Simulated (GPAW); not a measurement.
Input of a GPAW 26.7.0 run:

The input run.py:

```python
from ase.eos import EquationOfState
from ase.io import Trajectory, read
from ase.units import GPa
from gpaw import GPAW, PW

atoms = read('POSCAR')
atoms.set_initial_magnetic_moments([1.0, 0.0])

traj = Trajectory('eos.traj', 'w')
volumes, energies = [], []
for x in [0.94, 0.96, 0.98, 1.0, 1.02, 1.04, 1.06]:
    a = atoms.copy()
    a.set_cell(atoms.cell * x**(1 / 3), scale_atoms=True)
    calc = GPAW(mode=PW(800),
                xc='LDA',
                kpts={'size': (8, 8, 8), 'gamma': True},
                occupations={'name': 'fermi-dirac', 'width': 0.05},
                setups={'Ni': 'v3'},
                nbands=-11,
                convergence={'density': 1e-05, 'energy': 1e-05},
                maxiter=150,
                txt=f'eos-{x:.2f}.txt')
    a.calc = calc
    energies.append(a.get_potential_energy(force_consistent=True))
    volumes.append(a.get_volume())
    p = -a.get_stress()[:3].mean() / GPa
    calc.write(f'eos-{x:.2f}.gpw')
    traj.write(a)
    print(f'{x:.2f} {volumes[-1]:10.4f} A^3 {energies[-1]:14.6f} eV {p:9.3f} GPa', flush=True)

v0, e0, B = EquationOfState(volumes, energies, eos='birchmurnaghan').fit()
print(f'V0 = {v0:.4f} A^3, E0 = {e0:.6f} eV, B0 = {B / GPa:.2f} GPa')
```

The input POSCAR:

```
NiO
1.0
    0.0000000000      2.0859016414      2.0859016414
    2.0859016414      0.0000000000      2.0859016414
    2.0859016414      2.0859016414      0.0000000000
Ni O
1 1
Direct
    0.0000000000      0.0000000000      0.0000000000
    0.5000000000      0.5000000000      0.5000000000
```

Potentials or basis: the program's PAW data sets (release 1.2.1) made for this functional, newer versions, pw.

Launch:

```sh
$ OMP_NUM_THREADS=1 python run.py
```

Question: Predict the bulk modulus.

Answer: 259 GPa (rough).

Question: Predict the equilibrium volume.

Answer: 8.33 Å³/atom (rough: see the caveat).

Energy against volume, from the lowest point:
```tsv
volume (Å³/atom)	energy (meV/atom)
8.531	0.00
8.713	9.44
8.894	23.71
9.076	42.42
9.257	65.05
9.439	91.10
9.620	120.12
```

Caveat: the minimum lies near or beyond the end of the volumes run.

Timing: the LDA equation of state behind this (2 atoms in its input) needed 1.8 min (wall time) on one thread of Intel Xeon 6975P-C (Granite Rapids). The host was shared with other jobs, which can slow a run.
